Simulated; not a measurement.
The system is CsH.

```
Cs H
1.0
     3.81841    0.00000    0.00000
     0.00000    3.81841    0.00000
     0.00000    0.00000    3.81841
Cs H
1 1
Direct
  0.00000 0.00000 0.00000
  0.50000 0.50000 0.50000
```

The cell comes from a database or a generator and needn't be the stable form of this composition.

| Item | Value |
| --- | --- |
| Program | unnamed code |
| Task | relaxation of cell and atoms |
| Functional | PBEsol |
| Dispersion | D3(BJ)-ATM |
| Potentials or basis | built-in PAW |
| Cutoff | 420 eV (not typed: the program's choice for these potentials) |
| k mesh | 7 × 7 × 7 |
| Occupations | fermi-dirac, width 0.05 eV |
| Spin | no spin polarisation |

At the start: volume 27.84 Å³/atom.

**Question.** How do energy, volume and symmetry change on relaxing?

**Answer.** It ends after 6 steps and the volume is 24.28 Å³/atom (-12.8 %); space group Pm-3m (No. 221, to 0.05 Å).

The path:
```
step  energy change (eV)  largest force (eV/Å)  volume (Å³)
   1              0.0000                0.0000        55.67
   2             -0.0318                0.0000        52.13
   3             -0.0438                0.0000        47.49
   4             -0.0449                0.0000        48.70
   5             -0.0449                0.0000        48.56
   6             -0.0441                0.0000        48.56
```

Final structure:
```
Cs H
1.0
     3.64824    0.00000    0.00000
     0.00000    3.64824    0.00000
     0.00000    0.00000    3.64824
Cs H
1 1
Cartesian
  0.0000 0.0000 0.0000
  1.8241 1.8241 1.8241
```

Caveat: the plane-wave basis is chosen anew once the cell has moved, so the energies of steps on either side of that aren't comparable; the PAW data sets come from PBE, with cores solved anew for the run's functional, which leaves a small shift of forces and pressure.

Time and hardware: the run behind this (2 atoms in its input) needed 3.8 s on 2 threads of Intel Xeon Platinum 8259CL (Skylake/Cascade Lake), with a peak memory of 0.36 GiB. The command was `dft run input.yaml --threads 2 --pin off --max-ram 5632MiB --backend cpu --events-out ev --progress --plain --runs-dir out`. The host was shared with other jobs. The program was a development build.
